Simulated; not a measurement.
# MgSe, one cell by several methods

```yaml
crystal:
  lattice:
    - [4.13704, 0.00000, 0.00000]
    - [-2.06852, 3.58278, 0.00000]
    - [0.00000, 0.00000, 6.81672]
  atoms:
    - { symbol: Mg, position: [0.66667, 0.33333, 0.49831] }
    - { symbol: Mg, position: [0.33333, 0.66667, 0.99831] }
    - { symbol: Se, position: [0.66667, 0.33333, 0.87669] }
    - { symbol: Se, position: [0.33333, 0.66667, 0.37669] }
```

Atoms are numbered in the order listed.

The cell is the one relaxed in the Materials Project (mp-1018040), not relaxed further here; entries there can be hypothetical. The listed cell was then made from it by scaling, straining or moving an atom.

Levels of theory: DFT, PBEsol, PAW with the program's default frozen-core files, scalar-relativistic; DFT, PBEsol, all-electron LAPW, scalar-relativistic.

For PAW: a Γ-centred 7×7×4 k mesh, Fermi–Dirac smearing of 0.01 eV, cutoff 420 eV, no spin polarisation; the PAW files were made with PBE, and the program remakes their frozen cores for this functional. LAPW targets a basis error of 0.5 meV/atom. The runs share mesh, smearing and spin set-up. Plane-wave (PAW) pressures include the program's estimate of the Pulay term.

Stress and pressure are positive in compression.

The change that made this cell: equal xx and yy strain of -2 %.

PAW results:

```tsv
quantity	PAW
pressure (GPa)	1.83
stress xx (GPa)	2.48
stress zz (GPa)	0.53
force on Mg1, z (eV/Å)	0.138
force on Se3, z (eV/Å)	-0.138
band gap (eV)	2.723
```

Task: What does all-electron LAPW give for the same quantities?

Result: 
```json
{"quantity": "pressure (GPa)", "LAPW": "1.82"}
{"quantity": "stress xx (GPa)", "LAPW": "2.46"}
{"quantity": "stress zz (GPa)", "LAPW": "0.52"}
{"quantity": "force on Mg1, z (eV/Å)", "LAPW": "0.138"}
{"quantity": "force on Se3, z (eV/Å)", "LAPW": "-0.138"}
{"quantity": "band gap (eV)", "LAPW": "2.724"}
```

Run times: of two timed runs behind this (inputs of 4 atoms), the shorter needed 8.1 s of wall time and the longer 43 s, on one thread of Arm Neoverse V2. Launch command: `dft run input.yaml --threads 1 --pin off --max-ram 6144MiB --backend cpu --events-out ev --progress --plain --runs-dir out`. The hosts were shared, so the times are rough. The program was a development build.
